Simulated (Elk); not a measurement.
# GaSb (F-43m) in Elk: further runs, part 2 of 2

Elk 11.2.3 (patched build). The steps go on from the part before.

## 3. Equation of state, PBEsol, 27.48 Å³/atom (volume scaled by 0.96)

File elk.in:

```
tasks
  0

xctype
  22

rgkmax
  10.0

gmaxvr
  20.0

lmaxapw
  10

lmaxo
  8

nrmtscf
  1.5

nxlo
  2

lorbcnd
  .true.

nempty
  8

epspot
  1e-06

epsengy
  1e-05

maxscl
  120

stype
  3

swidth
  0.001837466

tforce
  .true.

sppath
  './'

avec
  0.00000000000 5.70254544607 5.70254544607
  5.70254544607 0.00000000000 5.70254544607
  5.70254544607 5.70254544607 0.00000000000

atoms
  2
  'Sb.in'
  1
  0.7500000000 0.7500000000 0.7500000000   0.000 0.000 0.000
  'Ga.in'
  1
  0.0000000000 0.0000000000 0.0000000000   0.000 0.000 0.000

ngridk
  8 8 8
```

File Sb.in:

```
 'Sb'                                       : spsymb
 'antimony'                                 : spname
  -51.0000                                  : spzn
   221954.9021                              : spmass
  0.280056E-06    2.4400    44.3358    600    : rminsp, rmt, rmaxsp, nrmt
  17                                        : nstsp
   1   0   1   2.00000  T                   : nsp, lsp, ksp, occsp, spcore
   2   0   1   2.00000  T
   2   1   1   2.00000  T
   2   1   2   4.00000  T
   3   0   1   2.00000  T
   3   1   1   2.00000  T
   3   1   2   4.00000  T
   3   2   2   4.00000  T
   3   2   3   6.00000  T
   4   0   1   2.00000  T
   4   1   1   2.00000  T
   4   1   2   4.00000  T
   4   2   2   4.00000  F
   4   2   3   6.00000  F
   5   0   1   2.00000  F
   5   1   1   1.00000  F
   5   1   2   2.00000  F
   1                                        : apword
    0.1500   0  F                           : apwe0, apwdm, apwve
   0                                        : nlx
   5                                        : nlorb
   0   2                                    : lorbl, lorbord
    0.1500   0  F                           : lorbe0, lorbdm, lorbve
    0.1500   1  F
   1   2                                    : lorbl, lorbord
    0.1500   0  F                           : lorbe0, lorbdm, lorbve
    0.1500   1  F
   2   2                                    : lorbl, lorbord
    0.1500   0  F                           : lorbe0, lorbdm, lorbve
    0.1500   1  F
   2   2                                    : lorbl, lorbord
    0.1500   0  F                           : lorbe0, lorbdm, lorbve
   -1.2137   0  T
   0   2                                    : lorbl, lorbord
    0.1500   0  F                           : lorbe0, lorbdm, lorbve
   -0.4804   0  T
```

File Ga.in:

```
 'Ga'                                       : spsymb
 'gallium'                                  : spname
  -31.0000                                  : spzn
   127097.2539                              : spmass
  0.359211E-06    2.2500    55.5610    500    : rminsp, rmt, rmaxsp, nrmt
  11                                        : nstsp
   1   0   1   2.00000  T                   : nsp, lsp, ksp, occsp, spcore
   2   0   1   2.00000  T
   2   1   1   2.00000  T
   2   1   2   4.00000  T
   3   0   1   2.00000  T
   3   1   1   2.00000  T
   3   1   2   4.00000  T
   3   2   2   4.00000  F
   3   2   3   6.00000  F
   4   0   1   2.00000  F
   4   1   1   1.00000  F
   1                                        : apword
    0.1500   0  F                           : apwe0, apwdm, apwve
   0                                        : nlx
   4                                        : nlorb
   0   2                                    : lorbl, lorbord
    0.1500   0  F                           : lorbe0, lorbdm, lorbve
    0.1500   1  F
   1   2                                    : lorbl, lorbord
    0.1500   0  F                           : lorbe0, lorbdm, lorbve
    0.1500   1  F
   2   2                                    : lorbl, lorbord
    0.1500   0  F                           : lorbe0, lorbdm, lorbve
    0.1500   1  F
   2   2                                    : lorbl, lorbord
    0.1500   0  F                           : lorbe0, lorbdm, lorbve
   -0.7036   0  T
```

Potentials or basis: APW+lo converged.

Run with:

```bash
$ OMP_NUM_THREADS=2 elk
```

Wall time 2.4 min (2 threads of Arm Neoverse V2, shared host); peak memory 0.24 GiB.

It converged, with:

```yaml
Free_energy: -229215.2160 eV
Band_gap_on_the_k_mesh: 0.28 eV, direct
```

Caveat: spin-orbit coupling is left out, which moves the levels of the heavy elements; some core charge leaks from the spheres.

## 4. Equation of state, PBEsol, 28.05 Å³/atom (volume scaled by 0.98)

Changes to elk.in since step 3:

```diff
@@ -52,5 +52,5 @@
 avec
-  0.00000000000 5.70254544607 5.70254544607
-  5.70254544607 0.00000000000 5.70254544607
-  5.70254544607 5.70254544607 0.00000000000
+  0.00000000000 5.74187458851 5.74187458851
+  5.74187458851 0.00000000000 5.74187458851
+  5.74187458851 5.74187458851 0.00000000000
```

Sb.in is that of step 3.

Ga.in is that of step 3.

Run with:

```bash
$ OMP_NUM_THREADS=2 elk
```

Run time: 2.5 min. Hardware: 2 threads of Arm Neoverse V2, shared host; peak memory 0.25 GiB.

The run converged. Its results:

```
Free energy            : -229215.2267 eV
Band gap on the k mesh : 0.13 eV, direct
```

Caveat: spin-orbit coupling is left out, which moves the levels of the heavy elements; some core charge leaks from the spheres.

## 5. Equation of state, PBEsol, 28.62 Å³/atom

Changes to elk.in since step 4:

```diff
@@ -52,5 +52,5 @@
 avec
-  0.00000000000 5.74187458851 5.74187458851
-  5.74187458851 0.00000000000 5.74187458851
-  5.74187458851 5.74187458851 0.00000000000
+  0.00000000000 5.78067221523 5.78067221523
+  5.78067221523 0.00000000000 5.78067221523
+  5.78067221523 5.78067221523 0.00000000000
```

Sb.in is that of step 4.

Ga.in is that of step 4.

Run with:

```bash
$ OMP_NUM_THREADS=2 elk
```

Wall time 2.6 min (2 threads of Arm Neoverse V2, shared host); peak memory 0.25 GiB.

It converged, with:

| Item | Value |
| --- | --- |
| Free energy | -229215.2295 eV |
| Band gap on the k mesh | none (metal or under the smearing width) |
| Density of states at the Fermi level | 0.06 states/eV per cell |

Caveat: some core charge leaks from the spheres.

## 6. Equation of state, PBEsol, 29.20 Å³/atom (volume scaled by 1.02)

Changes to elk.in since step 5:

```diff
@@ -52,5 +52,5 @@
 avec
-  0.00000000000 5.78067221523 5.78067221523
-  5.78067221523 0.00000000000 5.78067221523
-  5.78067221523 5.78067221523 0.00000000000
+  0.00000000000 5.81895592829 5.81895592829
+  5.81895592829 0.00000000000 5.81895592829
+  5.81895592829 5.81895592829 0.00000000000
```

Sb.in is that of step 5.

Ga.in is that of step 5.

Potentials or basis: APW+lo converged.

Run with:

```bash
$ OMP_NUM_THREADS=2 elk
```

It took 2.7 min on 2 threads of Arm Neoverse V2, shared host; peak memory 0.25 GiB.

The run converged. Its results:

```yaml
Free_energy: -229215.2250 eV
Band_gap_on_the_k_mesh: none (metal or under the smearing width)
Density_of_states_at_the_Fermi_level: 0.06 states/eV per cell
```

Caveat: some core charge leaks from the spheres.

## 7. Equation of state, PBEsol, 29.77 Å³/atom (volume scaled by 1.04)

Changes to elk.in since step 6:

```diff
@@ -52,5 +52,5 @@
 avec
-  0.00000000000 5.81895592829 5.81895592829
-  5.81895592829 0.00000000000 5.81895592829
-  5.81895592829 5.81895592829 0.00000000000
+  0.00000000000 5.85674241529 5.85674241529
+  5.85674241529 0.00000000000 5.85674241529
+  5.85674241529 5.85674241529 0.00000000000
```

Sb.in is that of step 6.

Ga.in is that of step 6.

Run with:

```bash
$ OMP_NUM_THREADS=2 elk
```

It took 2.8 min on 2 threads of Arm Neoverse V2, shared host; peak memory 0.25 GiB.

It converged, with:

- Free energy: -229215.2141 eV
- Band gap on the k mesh: none (metal or under the smearing width)
- Density of states at the Fermi level: 0.06 states/eV per cell

Caveat: some core charge leaks from the spheres.

## 8. Equation of state, PBEsol, 30.34 Å³/atom (volume scaled by 1.06)

Changes to elk.in since step 7:

```diff
@@ -52,5 +52,5 @@
 avec
-  0.00000000000 5.85674241529 5.85674241529
-  5.85674241529 0.00000000000 5.85674241529
-  5.85674241529 5.85674241529 0.00000000000
+  0.00000000000 5.89404751289 5.89404751289
+  5.89404751289 0.00000000000 5.89404751289
+  5.89404751289 5.89404751289 0.00000000000
```

Sb.in is that of step 7.

Ga.in is that of step 7.

Run with:

```bash
$ OMP_NUM_THREADS=2 elk
```

It took 2.9 min on 2 threads of Arm Neoverse V2, shared host; peak memory 0.25 GiB.

It converged, with:

```yaml
Free_energy: -229215.1974 eV
Band_gap_on_the_k_mesh: none (metal or under the smearing width)
Density_of_states_at_the_Fermi_level: 0.07 states/eV per cell
```

Caveat: some core charge leaks from the spheres.

## 9. Equation of state, PBEsol

Potentials or basis: APW+lo converged.

This step only gathers the single runs of the series.

What came out:

* Equilibrium volume: 28.55 Å³/atom
* Bulk modulus: 51 GPa
* Pressure derivative of the bulk modulus: 4.4

Energy against volume, from the lowest point:
```
volume (Å³/atom)  energy (meV/atom)
          26.907              16.60
          27.480               6.74
          28.052               1.37
          28.625               0.00
          29.197               2.23
          29.770               7.67
          30.342              16.06
```
